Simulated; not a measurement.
# La3AlN (Pm-3m): convergence with k mesh

Aim: find how far k mesh must go before the results for La3AlN settle, at PBEsol. This setting moves, with any that are tied to it; all else stays.

All numbers are computed with an electronic-structure code; they aren't measurements. Logs are shortened: lines on timing, memory, paths and dates and some standing lists are left out, and cuts for length are marked.

**1. Starting point**

It takes space group Pm-3m (No. 221, cubic). The conventional cell has a = 5.098 Å, b = 5.098 Å, c = 5.098 Å, α = 90.00°, β = 90.00°, γ = 90.00°. La (site symmetry 4/mmm) has 2 N at 2.55 Å as nearest neighbours. Al (site symmetry m-3m) is surrounded by 12 La at 3.60 Å. Around N (site symmetry m-3m) lie 6 La at 2.55 Å.

The cell comes from a database or a generator and needn't be the stable form of this composition.

**2. With k mesh 2 × 2 × 2**

Contents of input.yaml:

```yaml
crystal:
  lattice:
    - [5.0975180767, 0.0, 0.0]
    - [0.0, 5.0975180767, 0.0]
    - [0.0, 0.0, 5.0975180767]
  atoms:
    - { symbol: La, position: [0.5, 0.0, 0.5] }
    - { symbol: La, position: [0.0, 0.5, 0.5] }
    - { symbol: La, position: [0.5, 0.5, 0.0] }
    - { symbol: Al, position: [0.0, 0.0, 0.0] }
    - { symbol: "N", position: [0.5, 0.5, 0.5] }
hamiltonian:
  xc: pbesol
  pseudopotentials: { kind: paw }
kpoints:
  mp_grid: { grid: [2, 2, 2] }
scf:
  occupations: { method: cold, width: 0.1 }
output:
  forces: true
  stress: true
  eigenvalues: true
```

Potentials or basis: built-in PAW.

Launch:

```console
$ dft run input.yaml --threads 2 --pin off --max-ram 5632MiB --backend cpu --events-out ev --progress --plain --runs-dir out
```

Wall time 0.87 s (2 threads of Arm Neoverse V1, shared host); peak memory 0.36 GiB.

What came out:

| Item | Value |
| --- | --- |
| Free energy | -19390.5860 eV |
| Pressure | -3.1 GPa |
| Band gap on the k mesh | none (metal or under the smearing width) |

**3. With k mesh 3 × 3 × 3**

Edit input.yaml of step 2 so:

```diff
@@ -15,3 +15,3 @@
 kpoints:
-  mp_grid: { grid: [2, 2, 2] }
+  mp_grid: { grid: [3, 3, 3] }
 scf:
```

Potentials or basis: built-in PAW.

Launch:

```console
$ dft run input.yaml --threads 2 --pin off --max-ram 5632MiB --backend cpu --events-out ev --progress --plain --runs-dir out
```

It took 0.97 s on 2 threads of Arm Neoverse V1, shared host; peak memory 0.36 GiB.

Results:

- Free energy: -19390.7288 eV
- Pressure: -2.5 GPa
- Band gap on the k mesh: none (metal or under the smearing width)

**4. With k mesh 4 × 4 × 4**

Edit input.yaml of step 3 so:

```diff
@@ -15,3 +15,3 @@
 kpoints:
-  mp_grid: { grid: [3, 3, 3] }
+  mp_grid: { grid: [4, 4, 4] }
 scf:
```

Launch:

```console
$ dft run input.yaml --threads 2 --pin off --max-ram 5632MiB --backend cpu --events-out ev --progress --plain --runs-dir out
```

Run time: 1.6 s. Hardware: 2 threads of Arm Neoverse V1, shared host; peak memory 0.39 GiB.

Results:

```
Free energy            : -19390.7411 eV
Pressure               : -2.8 GPa
Band gap on the k mesh : none (metal or under the smearing width)
```

**5. With k mesh 5 × 5 × 5**

Edit input.yaml of step 4 so:

```diff
@@ -15,3 +15,3 @@
 kpoints:
-  mp_grid: { grid: [4, 4, 4] }
+  mp_grid: { grid: [5, 5, 5] }
 scf:
```

Launch:

```console
$ dft run input.yaml --threads 2 --pin off --max-ram 5632MiB --backend cpu --events-out ev --progress --plain --runs-dir out
```

Run time: 1.6 s. Hardware: 2 threads of Arm Neoverse V1, shared host; peak memory 0.39 GiB.

It converged, with:

* Free energy: -19390.7323 eV
* Pressure: -2.6 GPa
* Band gap on the k mesh: none (metal or under the smearing width)

**6. With k mesh 6 × 6 × 6**

Edit input.yaml of step 5 so:

```diff
@@ -15,3 +15,3 @@
 kpoints:
-  mp_grid: { grid: [5, 5, 5] }
+  mp_grid: { grid: [6, 6, 6] }
 scf:
```

Potentials or basis: built-in PAW.

Launch:

```console
$ dft run input.yaml --threads 2 --pin off --max-ram 5632MiB --backend cpu --events-out ev --progress --plain --runs-dir out
```

Run time: 2.7 s. Hardware: 2 threads of Arm Neoverse V1, shared host; peak memory 0.41 GiB.

The run converged. Its results:

```
Free energy            : -19390.7301 eV
Pressure               : -2.8 GPa
Band gap on the k mesh : none (metal or under the smearing width)
```

**7. With k mesh 7 × 7 × 7**

Edit input.yaml of step 6 so:

```diff
@@ -15,3 +15,3 @@
 kpoints:
-  mp_grid: { grid: [6, 6, 6] }
+  mp_grid: { grid: [7, 7, 7] }
 scf:
```

Launch:

```console
$ dft run input.yaml --threads 2 --pin off --max-ram 5632MiB --backend cpu --events-out ev --progress --plain --runs-dir out
```

It took 2.8 s on 2 threads of Arm Neoverse V1, shared host; peak memory 0.41 GiB.

Results (log left out):

```
Free energy            : -19390.7442 eV
Pressure               : -2.8 GPa
Band gap on the k mesh : none (metal or under the smearing width)
```

**8. With k mesh 9 × 9 × 9**

Edit input.yaml of step 7 so:

```diff
@@ -15,3 +15,3 @@
 kpoints:
-  mp_grid: { grid: [7, 7, 7] }
+  mp_grid: { grid: [9, 9, 9] }
 scf:
```

Potentials or basis: built-in PAW.

Launch:

```console
$ dft run input.yaml --threads 2 --pin off --max-ram 5632MiB --backend cpu --events-out ev --progress --plain --runs-dir out
```

The program printed:

```text
Warning: RAYON_NUM_THREADS=2 ignored (pool sized by the plan → 2); use --threads N
Engine: dft, aarch64-unknown-linux-gnu
Pseudopotentials: kind: paw
Pseudopotential: La, paw, valence charge 11, recommended cutoff 420 eV (normal), La.paw
Pseudopotential: Al, paw, valence charge 3, recommended cutoff 420 eV (normal), Al.paw
Pseudopotential: N, paw, valence charge 5, recommended cutoff 420 eV (normal), N.paw
Functional definition: PBEsol
  exchange = pbesol_x
  correlation = pbesol_c
Crystal: 5 atoms, lattice volume = 132.457 Å³
Basis set: ecut = 420 eV, 2553 PW (Γ), exchange–correlation on 72×72×72 points (8 copies of the dense FFT grid, shifted against one another)
Bands: 26, of which v1, the nominal top of the filled ones, is band 21 counted from 1 (20 counted from 0)
Symmetry: 48 space group operations
Space group: Pm-3m (ITA 221), of the structure as read, at distance tolerance 5.1e-5 Å
k-points: 35 of 729
Non-local potential: La, projectors of the file, l = 0: 3, l = 1: 2, l = 2: 2, l = 3: 3
Non-local potential: Al, projectors of the file, l = 0: 2, l = 1: 2, l = 2: 1
Non-local potential: N, projectors of the file, l = 0: 2, l = 1: 2, l = 2: 1
PAW form: soft (Blöchl's): semilocal exchange-correlation on the pseudo side does not see the compensation charge
PAW frozen core: La, regenerated for the run's functional, and the local potential with it (the file was generated under x = pbe(κ = 0.804, μ = 0.2195149727645171), c = pbe(β = 0.06672455060314922))
PAW frozen core: Al, regenerated for the run's functional, and the local potential with it (the file was generated under x = pbe(κ = 0.804, μ = 0.2195149727645171), c = pbe(β = 0.06672455060314922))
PAW frozen core: N, regenerated for the run's functional, and the local potential with it (the file was generated under x = pbe(κ = 0.804, μ = 0.2195149727645171), c = pbe(β = 0.06672455060314922))
PAW one-centre angular grid: La, 590 points (default); XC on 64 Gauss nodes
PAW one-centre angular grid: Al, 110 points (default); XC on 64 Gauss nodes
PAW one-centre angular grid: N, 110 points (default); XC on 64 Gauss nodes
Initial density: superposition of atomic densities (neutral atoms: chi_scale 0, normalization atom), corrected by the library's trained network
Initial wavefunctions: pseudopotential atomic-orbital guess
Functional: x = pbesol(κ = 0.804, μ = 0.12345679012345678), c = pbesol(β = 0.046)
SCF iter   1: F=—  HF=-19390.758955 eV  |F-HF|=—  |Δ(HF+E_count)|=         —  Δρ=6.46e-3  dr2=8.40e-2  ethr=1.77e-3  ⟨swp⟩=5.3  Hψ=4430  notcnv=0
preconditioner: auto → Kerker (q_TF=auto, 2.244 Å⁻¹)  [metal: Δε(μ)=0.036 eV  Ē_g=11.049 eV  σ=0.100 eV  W_gap=0.22  n_scr=26 (ndim 8)  ℏωp=19.1 eV  f_vac=0.000  D(μ)=3.59/eV (n_scr^D=26)]
SCF iter   2: F=—  HF=-19390.743444 eV  |F-HF|=—  |Δ(HF+E_count)|=   1.55e-2  S|Δr|=    0.00e0  Δρ=2.43e-3  dr2=8.35e-3  ethr=2.05e-4  ⟨swp⟩=2.0  Hψ=1476  notcnv=0  defer=6
SCF iter   3: F=—  HF=-19390.742458 eV  |F-HF|=—  |Δ(HF+E_count)|=   9.86e-4  S|Δr|=    0.00e0  Δρ=1.23e-3  dr2=3.26e-3  ethr=2.04e-5  ⟨swp⟩=2.1  Hψ=1370  notcnv=0  defer=6
SCF iter   4: F=—  HF=-19390.742182 eV  |F-HF|=—  |Δ(HF+E_count)|=   2.75e-4  S|Δr|=    0.00e0  Δρ=5.68e-4  dr2=7.80e-4  ethr=7.95e-6  ⟨swp⟩=1.1  Hψ=936  notcnv=0  defer=6
SCF iter   5: F=—  HF=-19390.742074 eV  |F-HF|=—  |Δ(HF+E_count)|=   1.08e-4  S|Δr|=    0.00e0  Δρ=1.26e-4  dr2=4.28e-5  ethr=1.90e-6  ⟨swp⟩=2.0  Hψ=1390  notcnv=0  defer=6
SCF iter   6: F=—  HF=-19390.742156 eV  |F-HF|=—  |Δ(HF+E_count)|=   8.17e-5  S|Δr|=    0.00e0  Δρ=1.86e-5  dr2=6.47e-7  ethr=1.04e-7  ⟨swp⟩=2.1  Hψ=1302  notcnv=0  defer=13
SCF iter   7: F=-19390.742156 eV  HF=-19390.742156 eV  |F-HF|=3.81e-9  |Δ(HF+E_count)|=   1.44e-7  S|Δr|=    0.00e0  Δρ=2.92e-6  dr2=1.02e-8  ethr=2.44e-10  ⟨swp⟩=11.2  Hψ=5082  notcnv=0
SCF 1 converged in 7 iterations: F = -19390.742156 eV  dr2 = 1.02e-8
SCF converged after 7 iterations
Stability not checked: this state was not tested for a lower state beside it, because cold or Methfessel-Paxton smearing, or corrected tetrahedra, fill the levels in a way that the test cannot read (fill_not_monotonic; see scf.lower_state_search)
Free energy (F): -19390.742156 eV
Harris-Foulkes:  -19390.742156 eV  (|F-HF|=3.81e-9)
Internal energy: -19390.735513 eV  (E = F + TS)
E sigma→0 (E₀):  -19390.739941 eV
Entropy (-TS):   -0.006643 eV (-1.329 meV/atom)
Fermi energy:    10.372398 eV
--- Per-component energies (eV) ---
  E_band       = -118.507559
  E_kinetic    = 726.764780
  E_local      = -1489.639980  (includes V_loc(G=0)·N_el)
  E_nonlocal   = 347.528617
  E_hartree    = 529.855839
  E_xc         = -512.766661
  E_vxc        = -545.330257  (∫ρ·V_xc dr)
  E_paw        = -16563.149740  (= ΣΔE_a)
  E_vpaw       = -217.543314  (= ΣTr[D̂ρ^β])
  E_aug_tail   = 0.000086  (compensation charges beyond the density's cutoff)
  E_ewald      = -2429.884219
  E_core_change = 0.555766  (= ΣΔE_core)
  E_smearing   = -0.006643  (= −TS)
  E_closure    = -0.000000  (closes the sum)
  Σ components = -19390.742156   (vs F -19390.742156, Δ=0.00e0)
--- Forces (eV/Å), atoms counted from 1 ---
  atom   1  La    -0.00000000    -0.00000000     0.00000000
  atom   2  La     0.00000000     0.00000000     0.00000000
  atom   3  La    -0.00000000    -0.00000000     0.00000000
  atom   4  Al    -0.00000000     0.00000000     0.00000000
  atom   5  N      0.00000000    -0.00000000     0.00000000
  max |Σ_I F_I| component: 1.08e-29 eV/Å
--- Stress (GPa, compression-positive) ---
       -2.736204      -0.000000       0.000000
        0.000000      -2.736204       0.000000
        0.000000       0.000000      -2.736204
  P = ⅓ Tr σ = -2.7362 GPa (-27.362 kbar)
--- Band table (eV; the first three rows and the last of 35) ---
  k-point 0: bands = ["-22.2546", "-21.9257", "-21.9257", "-6.5914", "-6.5914", "-6.5914", "-5.6680", "-5.6680", "-5.6680", "-5.2627", "-5.2627", "-5.2627", "-3.1882", "5.1508", "8.9207", "8.9207", "8.9207", "9.4120", "9.4120", "9.5203", "9.5203", "9.5203", "11.2196", "11.2196", "11.2196", "12.0643"]
  k-point 1: bands = ["-22.2459", "-21.9345", "-21.9256", "-6.5905", "-6.5708", "-6.5708", "-5.6772", "-5.6772", "-5.6735", "-5.3730", "-5.2803", "-5.2803", "-3.0194", "5.2413", "8.6473", "8.8558", "8.8558", "9.3309", "9.5331", "9.5563", "9.6286", "9.6286", "11.1272", "11.1809", "11.1809", "12.0010"]
  k-point 2: bands = ["-22.2215", "-21.9594", "-21.9252", "-6.5841", "-6.5136", "-6.5136", "-5.7074", "-5.7074", "-5.6872", "-5.6088", "-5.3229", "-5.3229", "-2.6303", "5.4959", "8.0076", "8.7592", "8.7592", "9.0214", "9.6565", "9.7805", "9.7805", "9.8775", "11.0959", "11.2052", "11.2052", "11.8261"]
  k-point 34: bands = ["-22.0380", "-22.0279", "-22.0279", "-7.9725", "-6.3795", "-6.3734", "-6.3734", "-5.2770", "-5.2770", "-5.2523", "-5.2360", "-5.2360", "-0.5947", "5.7443", "6.2707", "6.2797", "6.2797", "10.1859", "10.4975", "10.4975", "11.2419", "11.2419", "11.3964", "11.7741", "11.7741", "11.9520"]
```

Wall time 4.5 s (2 threads of Arm Neoverse V1, shared host); peak memory 0.44 GiB.

What came out:

```yaml
Free_energy: -19390.7422 eV
Pressure: -2.7 GPa
Band_gap_on_the_k_mesh: none (metal or under the smearing width)
```

**9. The series at a glance**

```csv
k mesh,"energy less the tightest run, at zero smearing (meV/atom)",pressure (GPa),SCF cycles,CPU time (s),peak memory (GiB)
2 × 2 × 2,31.40,-3.08,7,1.6,0.36
3 × 3 × 3,2.21,-2.46,7,1.8,0.36
4 × 4 × 4,-0.28,-2.77,7,3,0.39
5 × 5 × 5,1.99,-2.63,7,3,0.39
6 × 6 × 6,2.44,-2.75,7,5.2,0.41
7 × 7 × 7,-1.21,-2.83,7,5.4,0.41
9 × 9 × 9,0.00,-2.74,7,8.8,0.44
```

Against the tightest run, the pressure stays within 0.1 GPa from 6 × 6 × 6 on. Not settled before the last step: the energy (to 1 meV/atom). Meshes of other sizes hit other points, so gaps and Fermi surfaces needn't settle smoothly. The tightest run that finished is the yardstick and may itself not be fully converged.

Caveats: the PAW data sets come from PBE, with cores solved anew for the run's functional, which leaves a small shift of forces and pressure.
